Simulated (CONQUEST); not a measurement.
Crystal: In2GaAs3.

```
In As Ga
1.0
     4.28037    0.00000    0.00000
     0.00000    4.28037    0.00000
     0.00000    0.00000   18.12013
In As Ga
4 6 2
Direct
  0.00000 0.00000 0.66324
  0.50000 0.50000 0.16324
  0.00000 0.00000 0.33676
  0.50000 0.50000 0.83676
  0.00000 0.50000 0.42452
  0.50000 0.00000 0.92453
  0.00000 0.50000 0.07548
  0.50000 0.00000 0.57547
  0.00000 0.50000 0.75000
  0.50000 0.00000 0.25000
  0.00000 0.00000 0.00000
  0.50000 0.50000 0.50000
```

The cell comes from a database or a generator and needn't be the stable form of this composition.

```yaml
Program: CONQUEST 1.3
Task: single point
Functional: PBEsol
Potentials_or_basis: PseudoDojo NC PBEsol, DZP, grid cutoff 120 Ha
k_mesh: 6 × 6 × 2
Occupations: fermi-dirac, width 0.05 eV
Spin: no spin polarisation
```

On this cell: pressure -2.3 GPa; largest force 0.037 eV/Å; band gap on the k mesh none (metal or under the smearing width).

The same run follows on a disturbed copy (atoms moved at random, drawn with an rms of 0.05 Å):

```xyz
12
Lattice="4.2804 0.0000 0.0000 0.0000 4.2804 0.0000 0.0000 0.0000 18.1201" Properties=species:S:1:pos:R:3 pbc="T T T"
In    2.0708    2.1851    3.0080
In    4.2110    0.0450   12.0680
In    2.1400    2.1545   15.1348
In    4.2802    0.0143    6.0748
As    2.1226    0.0250   16.7558
As    4.2628    2.1652    7.6957
As    2.1234    0.0256   10.3538
As    4.2636    2.1658    1.2937
As    0.0415    2.1262   13.6295
As    2.1817    4.2664    4.5694
Ga    0.0245    0.0240    0.0330
Ga    2.1647    2.1642    9.0931
```

**Question.** What does the disturbed cell give?

**Answer.** The energy (extrapolated to zero smearing) moves by +18.6 meV/atom; pressure -2.1 GPa; largest force 0.985 eV/Å; band gap on the k mesh 0.10 eV.

Forces on the atoms (eV/Å):
```
In   0.248 -0.400 -0.614
In   0.248 -0.400 -0.614
In   0.326  0.036  0.658
In   0.326  0.036  0.658
As   0.250 -0.060 -0.084
As   0.250 -0.060 -0.084
As  -0.212  0.004  0.962
As  -0.212  0.004  0.962
As  -0.422  0.432 -0.356
As  -0.422  0.432 -0.356
Ga  -0.193  0.002 -0.557
Ga  -0.193  0.002 -0.557
```

Stress tensor (GPa, compression positive):
```
-2.47  0.05  0.41
 0.05 -1.81  0.33
 0.41  0.33 -2.14
```

Caveats: the box holds several primitive cells, so bands are folded and the points are those of the box's own zone; the basis of atomic orbitals isn't converged, which shifts pressures, moduli and gaps; spin-orbit coupling is left out, which moves the levels of the heavy elements (some runs).

A k mesh can miss the band edges.

Timing: of two timed runs behind this (PBEsol single point), the shorter took 10 min of wall time and the longer 12 min, on one thread of AMD EPYC 7571. Launch command: `OMP_NUM_THREADS=1 Conquest`. The hosts were shared with other jobs, which can slow a run.
